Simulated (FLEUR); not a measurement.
# CuO (P4/mmm) in FLEUR: settings compared

Aim: see how the results for CuO move with the level of theory and the settings. Levels: LDA, PBEsol, r2SCAN. Tasks: band structure.

Program: FLEUR MaX-R8.1 (later development tree). These are calculated values, not measurements. Logs are shortened: lines on timing, memory, paths and dates and some standing lists are left out, and cuts for length are marked.

**1. Starting point**

It takes space group P4/mmm (No. 123, tetragonal). Conventional cell: a = 4.161 Å, b = 4.161 Å, c = 3.888 Å, α = 90.00°, β = 90.00°, γ = 90.00°. Around Cu (site symmetry mmm) lie 4 O at 1.94 to 2.08 Å. Around Cu (site symmetry 4/mmm) lie 6 O at 1.94 to 2.08 Å. O (site symmetry 4/mmm) is surrounded by 6 Cu at 1.94 to 2.08 Å. O (site symmetry mmm) is surrounded by 4 Cu at 1.94 to 2.08 Å.

Measurements of this composition are mostly on another form, of space group No. 15.

**2. Band structure, LDA**

inp.xml reads:

```xml
<?xml version="1.0" encoding="UTF-8" standalone="no"?>
<fleurInput fleurInputVersion="0.39">
   <comment>
      CuO                                                                                                 
   </comment>
   <calculationSetup>
      <cutoffs Kmax="5.13" Gmax="15.9" GmaxXC="15.9" numbands="0"/>
      <scfLoop itmax="60" minDistance="0.00001" maxIterBroyd="15" imix="Anderson" alpha="0.05" precondParam="0.0" spinf="2.0" sdNocoIR="T"/>
      <coreElectrons ctail="T" frcor="F" kcrel="0" coretail_lmax="0"/>
      <xcFunctional name="vwn" relativisticCorrections="F"/>
      <magnetism jspins="1"/>
      <soc l_soc="F" theta="0.0" phi="0.0" spav="F"/>
      <expertModes spex="0" secvar="F"/>
      <geometryOptimization l_f="F" forcealpha="1.0" forcemix="BFGS" epsdisp="0.00001" epsforce="0.00001"/>
      <ldaU l_linMix="F" mixParam="0.05" spinf="1.0"/>
   </calculationSetup>
   <cell>
      <bzIntegration valenceElectrons="75.0" mode="hist" fermiSmearingEnergy="0.00183747">
         <kPointListSelection listName="default-1"/>
         <!-- k-points included here -->
         <xi:include xmlns:xi="http://www.w3.org/2001/XInclude" href="kpts.xml"> </xi:include>
      </bzIntegration>
      <!-- symmetry operations included here -->
[... 43 lines left out ...]
         <relPos label="                   2">.0000000000 1.000/2.000 1.000/2.000</relPos>
         <force calculate="T" relaxXYZ="TTT"/>
      </atomGroup>
      <atomGroup species="Copper (Cu)">
         <relPos label="                   3">.0000000000 .0000000000 .0000000000</relPos>
         <force calculate="T" relaxXYZ="TTT"/>
      </atomGroup>
      <atomGroup species="Oxygen (O)">
         <relPos label="                   4">.0000000000 .0000000000 1.000/2.000</relPos>
         <force calculate="T" relaxXYZ="TTT"/>
      </atomGroup>
      <atomGroup species="Oxygen (O)">
         <relPos label="                   5">1.000/2.000 .0000000000 .0000000000</relPos>
         <relPos label="                   6">.0000000000 1.000/2.000 .0000000000</relPos>
         <force calculate="T" relaxXYZ="TTT"/>
      </atomGroup>
   </atomGroups>
   <output dos="F" band="F" slice="F">
      <checks vchk="F" cdinf="F"/>
      <bandDOS minEnergy="-.5*Htr" maxEnergy="0.5*Htr" sigma="0.015" storeEVData="T"/>
      <vacuumDOS vacdos="F" integ="F" star="F" nstars="0" locx1="0.0" locy1="0.0" locx2="0.0" locy2="0.0" nstm="0" tworkf="0.0"/>
      <unfoldingBand unfoldBand="F" supercellX="1" supercellY="1" supercellZ="1"/>
      <plotting iplot="0" polar="F">
         <plot TwoD="T" vec1="  1.0  0.0  0.0" vec2="  0.0  1.0  0.0" vec3="  0.0  0.0  1.0" zero="  0.0  0.0  0.0" file="plot"/>
      </plotting>
      <chargeDensitySlicing numkpt="0" minEigenval="0.0" maxEigenval="0.0" nnne="0" pallst="F"/>
      <specialOutput eonly="F"/>
      <moessbauerParams electricFieldGradient="T" isomerShift="T" coreHyperfine="T" valenceHyperfine="T"/>
      <magneticCircularDichroism mcd="F" energyLo="-10.0" energyUp="0.0"/>
   </output>
  <!-- We include the file relax.xml here to enable relaxations (see documentation) -->
  <xi:include xmlns:xi="http://www.w3.org/2001/XInclude" href="relax.xml"> <xi:fallback/> </xi:include>
</fleurInput>
```

crystal.txt reads:

```
CuO
&input cartesian=F /
4.1609370000  0.0000000000  0.0000000000
0.0000000000  4.1609370000  0.0000000000
0.0000000000  0.0000000000  3.8876430000
1.8897261246
1.0 1.0 1.0

6
29 0.5000000000  0.0000000000  0.5000000000
29 0.0000000000  0.5000000000  0.5000000000
29 0.0000000000  0.0000000000  0.0000000000
8 0.0000000000  0.0000000000  0.5000000000
8 0.5000000000  0.0000000000  0.0000000000
8 0.0000000000  0.5000000000  0.0000000000

&kpt div1=7 div2=7 div3=7 gamma=T /
```

inp.xml (bands) reads:

```
<?xml version="1.0" encoding="UTF-8" standalone="no"?>
<fleurInput fleurInputVersion="0.39">
   <comment>
      CuO                                                                                                 
   </comment>
   <calculationSetup>
      <cutoffs Kmax="5.13" Gmax="15.9" GmaxXC="15.9" numbands="0"/>
      <scfLoop itmax="60" minDistance="0.00001" maxIterBroyd="15" imix="Anderson" alpha="0.05" precondParam="0.0" spinf="2.0" sdNocoIR="T"/>
      <coreElectrons ctail="T" frcor="F" kcrel="0" coretail_lmax="0"/>
      <xcFunctional name="vwn" relativisticCorrections="F"/>
      <magnetism jspins="1"/>
      <soc l_soc="F" theta="0.0" phi="0.0" spav="F"/>
      <expertModes spex="0" secvar="F"/>
      <geometryOptimization l_f="F" forcealpha="1.0" forcemix="BFGS" epsdisp="0.00001" epsforce="0.00001"/>
      <ldaU l_linMix="F" mixParam="0.05" spinf="1.0"/>
   </calculationSetup>
   <cell>
      <bzIntegration valenceElectrons="75.0" mode="hist" fermiSmearingEnergy="0.00183747">
         <kPointListSelection listName="path-1"/>
         <!-- k-points included here -->
         <xi:include xmlns:xi="http://www.w3.org/2001/XInclude" href="kpts.xml"> </xi:include>
      </bzIntegration>
      <!-- symmetry operations included here -->
      <xi:include xmlns:xi="http://www.w3.org/2001/XInclude" href="sym.xml"> </xi:include>
      <bulkLattice scale="1.0">
         <bravaisMatrix>
[... 41 lines left out ...]
         <force calculate="T" relaxXYZ="TTT"/>
      </atomGroup>
      <atomGroup species="Copper (Cu)">
         <relPos label="                   3">.0000000000 .0000000000 .0000000000</relPos>
         <force calculate="T" relaxXYZ="TTT"/>
      </atomGroup>
      <atomGroup species="Oxygen (O)">
         <relPos label="                   4">.0000000000 .0000000000 1.000/2.000</relPos>
         <force calculate="T" relaxXYZ="TTT"/>
      </atomGroup>
      <atomGroup species="Oxygen (O)">
         <relPos label="                   5">1.000/2.000 .0000000000 .0000000000</relPos>
         <relPos label="                   6">.0000000000 1.000/2.000 .0000000000</relPos>
         <force calculate="T" relaxXYZ="TTT"/>
      </atomGroup>
   </atomGroups>
   <output dos="F" band="T" slice="F">
      <checks vchk="F" cdinf="F"/>
      <bandDOS minEnergy="-.5*Htr" maxEnergy="0.5*Htr" sigma="0.015" storeEVData="T"/>
      <vacuumDOS vacdos="F" integ="F" star="F" nstars="0" locx1="0.0" locy1="0.0" locx2="0.0" locy2="0.0" nstm="0" tworkf="0.0"/>
      <unfoldingBand unfoldBand="F" supercellX="1" supercellY="1" supercellZ="1"/>
      <plotting iplot="0" polar="F">
         <plot TwoD="T" vec1="  1.0  0.0  0.0" vec2="  0.0  1.0  0.0" vec3="  0.0  0.0  1.0" zero="  0.0  0.0  0.0" file="plot"/>
      </plotting>
      <chargeDensitySlicing numkpt="0" minEigenval="0.0" maxEigenval="0.0" nnne="0" pallst="F"/>
      <specialOutput eonly="F"/>
      <moessbauerParams electricFieldGradient="T" isomerShift="T" coreHyperfine="T" valenceHyperfine="T"/>
      <magneticCircularDichroism mcd="F" energyLo="-10.0" energyUp="0.0"/>
   </output>
  <!-- We include the file relax.xml here to enable relaxations (see documentation) -->
  <xi:include xmlns:xi="http://www.w3.org/2001/XInclude" href="relax.xml"> <xi:fallback/> </xi:include>
</fleurInput>
```

Potentials or basis: all-electron, FLAPW.

Run with:

```sh
> inpgen -f crystal.txt -profile fastHighL
> # inp.xml edited to the form shown
> fleur_MPI
> fleur_MPI   # second run, on inp.xml (bands)
```

Output:

```text
Welcome to FLEUR        (www.flapw.de)
      MaX-Release 8.1          (www.max-centre.eu)

 ========== k-point set info ==========
 Selected k-point list: default-1
 k-point list type: mesh
 7 x 7 x 7
 Number of k points: 40

 ------------Calculation Setup---------------------------
 Number of MPI-tasks      :            1
 Number of PE/node        :            1
 Number of OMP-threads    :            1
 Most efficient MPI parallelization for:
           1           2           4           5           8          10          20          40
 Additional eigenvalue parallelization possible
 Number of basis functions:         1266
 Approximate size of matrices (H+S) per k-point:         0.024 GB
 --------------------------------------------------------
 Iteration:     1   Distance:      46.71100435 me/bohr^3
 Iteration:     2   Distance:      35.32193772 me/bohr^3
 Iteration:     3   Distance:      14.57320859 me/bohr^3
 Iteration:     4   Distance:      12.81662981 me/bohr^3
 Iteration:     5   Distance:       6.08133297 me/bohr^3
 Iteration:     6   Distance:       4.50092817 me/bohr^3
 Iteration:     7   Distance:       2.51368954 me/bohr^3
 Iteration:     8   Distance:       1.72462466 me/bohr^3
 Iteration:     9   Distance:       1.03424450 me/bohr^3
 Iteration:    10   Distance:       0.88197851 me/bohr^3
[... 6 lines left out ...]
 Iteration:    17   Distance:       0.01144281 me/bohr^3
 Iteration:    18   Distance:       0.00928240 me/bohr^3
 Iteration:    19   Distance:       0.00141200 me/bohr^3
 Iteration:    20   Distance:       0.00089342 me/bohr^3
 Iteration:    21   Distance:       0.00066421 me/bohr^3
 Iteration:    22   Distance:       0.00025068 me/bohr^3
 Iteration:    23   Distance:       0.00007769 me/bohr^3
 Iteration:    24   Distance:       0.00001416 me/bohr^3
 Iteration:    25   Distance:       0.00001065 me/bohr^3
 Iteration:    26   Distance:       0.00000121 me/bohr^3

 ********************************************************************
 Run finished successfully
 Stop message:
   all done
 ********************************************************************
```

It took 15 min on 1 thread of Arm Neoverse V1, shared host; peak memory 0.13 GiB.

What came out:

```yaml
Free_energy: -141003.1830 eV
Band_gap_along_the_path: none (metal or under the smearing width)
Valence_electrons_inside_the_program's_atomic_spheres: Cu 17.08, 17.05; O 4.65, 4.60 (radii Cu 1.91, O 1.46 bohr)
```

Levels at the corners of the path, in eV from the Fermi level:
```
point  band 34  band 35  band 36  band 37  band 38  band 39  band 40  band 41  band 42  band 43
    Γ    -1.73    -1.53    -1.50    -1.46    -1.46    -1.40     1.25     5.89     7.36     8.68
    X    -1.66    -1.56    -1.52    -0.97    -0.75    -0.66     3.73     3.91     8.29     8.45
    M    -1.47    -1.38    -0.74    -0.49    -0.49     0.94     3.54     6.16     6.16     8.32
    Γ    -1.73    -1.53    -1.50    -1.46    -1.46    -1.40     1.25     5.89     7.36     8.68
    Z    -1.15    -1.15    -0.78    -0.17    -0.17    -0.03     5.03     6.64     7.55     7.55
    R    -1.09    -0.87    -0.44    -0.06     1.16     1.22     4.58     6.40     7.43     8.07
    A    -0.37     0.19     1.20     1.20     1.27     1.27     1.82     6.85     8.17     8.17
    Z    -1.15    -1.15    -0.78    -0.17    -0.17    -0.03     5.03     6.64     7.55     7.55
    X    -1.66    -1.56    -1.52    -0.97    -0.75    -0.66     3.73     3.91     8.29     8.45
    R    -1.09    -0.87    -0.44    -0.06     1.16     1.22     4.58     6.40     7.43     8.07
    M    -1.47    -1.38    -0.74    -0.49    -0.49     0.94     3.54     6.16     6.16     8.32
    A    -0.37     0.19     1.20     1.20     1.27     1.27     1.82     6.85     8.17     8.17
```

Core levels (eV from the Fermi level):
| atom | levels |
| --- | --- |
| 1 Cu | 1s1/2 -8828.3, 2s1/2 -1057.4, 2p1/2 -927.2, 2p3/2 -906.7 |
| 2 Cu | 1s1/2 -8828.3, 2s1/2 -1057.4, 2p1/2 -927.2, 2p3/2 -906.7 |
| 3 Cu | 1s1/2 -8828.8, 2s1/2 -1057.9, 2p1/2 -927.7, 2p3/2 -907.2 |
| 4 O | 1s1/2 -503.1 |
| 5 O | 1s1/2 -501.7 |
| 6 O | 1s1/2 -501.7 |

Caveat: an odd number of electrons without spin polarisation forces a metal; a magnetic or distorted state may lie lower; the run has no spin polarisation; semilocal functionals often make such compounds metallic where correlation or magnetic order opens a gap, which also shifts bond lengths.

**3. Band structure, PBEsol**

Changes to inp.xml since step 2:

```diff
@@ -9,3 +9,3 @@
       <coreElectrons ctail="T" frcor="F" kcrel="0" coretail_lmax="0"/>
-      <xcFunctional name="vwn" relativisticCorrections="F"/>
+      <xcFunctional name="PBEs" relativisticCorrections="F"/>
       <magnetism jspins="1"/>
```

crystal.txt is that of step 2.

Changes to inp.xml (bands) since step 2:

```diff
@@ -9,3 +9,3 @@
       <coreElectrons ctail="T" frcor="F" kcrel="0" coretail_lmax="0"/>
-      <xcFunctional name="vwn" relativisticCorrections="F"/>
+      <xcFunctional name="PBEs" relativisticCorrections="F"/>
       <magnetism jspins="1"/>
```

Potentials or basis: all-electron, FLAPW.

Run with:

```sh
> inpgen -f crystal.txt -profile fastHighL
> # inp.xml edited to the form shown
> fleur_MPI
> fleur_MPI   # second run, on inp.xml (bands)
```

Run time: 17 min. Hardware: 1 thread of Arm Neoverse V1, shared host; peak memory 0.13 GiB.

The run converged. Its results:

| Quantity | Value |
| --- | --- |
| Free energy | -141117.6325 eV |
| Band gap along the path | none (metal or under the smearing width) |
| Valence electrons inside the program's atomic spheres | Cu 17.07, 17.04; O 4.66, 4.61 (radii Cu 1.91, O 1.46 bohr) |

Levels at the corners of the path, in eV from the Fermi level:
| point | band 36 | band 37 | band 38 | band 39 | band 40 | band 41 |
| --- | --- | --- | --- | --- | --- | --- |
| Γ | -1.48 | -1.48 | -1.48 | -1.38 | 1.22 | 5.94 |
| X | -1.50 | -0.99 | -0.74 | -0.66 | 3.73 | 3.90 |
| M | -0.77 | -0.48 | -0.48 | 0.95 | 3.52 | 6.18 |
| Γ | -1.48 | -1.48 | -1.48 | -1.38 | 1.22 | 5.94 |
| Z | -0.77 | -0.19 | -0.19 | 0.00 | 5.04 | 6.63 |
| R | -0.45 | -0.08 | 1.17 | 1.23 | 4.57 | 6.40 |
| A | 1.21 | 1.21 | 1.28 | 1.28 | 1.80 | 6.80 |
| Z | -0.77 | -0.19 | -0.19 | 0.00 | 5.04 | 6.63 |
| X | -1.50 | -0.99 | -0.74 | -0.66 | 3.73 | 3.90 |
| R | -0.45 | -0.08 | 1.17 | 1.23 | 4.57 | 6.40 |
| M | -0.77 | -0.48 | -0.48 | 0.95 | 3.52 | 6.18 |
| A | 1.21 | 1.21 | 1.28 | 1.28 | 1.80 | 6.80 |

Core levels (eV from the Fermi level):
```csv
atom,levels
1 Cu,"1s1/2 -8838.2, 2s1/2 -1058.7, 2p1/2 -927.4, 2p3/2 -907.0"
2 Cu,"1s1/2 -8838.2, 2s1/2 -1058.7, 2p1/2 -927.4, 2p3/2 -907.0"
3 Cu,"1s1/2 -8838.6, 2s1/2 -1059.2, 2p1/2 -927.9, 2p3/2 -907.5"
4 O,1s1/2 -505.3
5 O,1s1/2 -503.9
6 O,1s1/2 -503.9
```

Caveat: an odd number of electrons without spin polarisation forces a metal; a magnetic or distorted state may lie lower; the run has no spin polarisation; semilocal functionals often make such compounds metallic where correlation or magnetic order opens a gap, which also shifts bond lengths.

[end of part 1 of 2]
